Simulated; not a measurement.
## CuO (Tenorite) under changes of volume

One of the cells (10.163 Å³/atom); the others are scaled copies at fixed shape and fractional positions:

```
CELL_PARAMETERS angstrom
2.34465 -1.71340 0.00000
2.34465 1.71340 0.00000
-0.86055 0.00000 5.05944
ATOMIC_POSITIONS crystal
Cu 0.49680 0.00320 0.50000
Cu 0.00320 0.49680 0.00000
O 0.40560 0.57140 0.75370
O 0.57140 0.40560 0.25370
```

* Program: an electronic-structure code
* Functional: PBE
* Potentials or basis: all-electron LAPW, scalar-relativistic
* Cutoff: 461 eV (chosen from the basis error)
* Basis error allowed: 0.001 eV/atom
* k mesh: 10 × 10 × 5
* Occupations: fermi-dirac, width 0.05 eV
* Spin: no spin polarisation

```tsv
volume (Å³/atom)	energy over the lowest point (meV/atom)	pressure (GPa)	largest force (eV/Å)
9.553	?	?	?
9.756	30.02	14.0	0.890
9.959	15.10	9.6	0.822
10.163	5.49	5.7	0.760
10.366	0.62	2.1	0.723
10.569	0.00	-1.0	0.713
10.772	3.19	-3.9	0.709
```

Problem. What does the run at 9.553 Å³/atom give?

Solution. Energy over the lowest point 50.87 meV/atom; pressure 19.0 GPa; largest force 0.962 eV/Å.

Worked out: A Birch-Murnaghan fit of order 3 (a polynomial in V^(-2/3)) to the other rows has its minimum at 10.50 Å³/atom with B0 = V·E''(V) = 161 GPa and B' = 4.7 at fixed shape and positions, which overstates the stiffness. It gives 50.83 meV/atom at 9.553 Å³/atom, against the run's 50.87, and -dE/dV = 18.9 GPa, against 19.0.

Energies are extrapolated to zero smearing.

Caveats: the run has no spin polarisation.

Timing: 7 timed runs behind this (PBE single point; inputs of 4 atoms) took 79 to 86 s of wall time each (median 85 s), on 2 threads of Arm Neoverse V2. Launch command: `dft run input.yaml --threads 2 --pin off --max-ram 6144MiB --backend cpu --events-out ev --progress --plain --runs-dir out`. The hosts were shared, and the program was a development build.
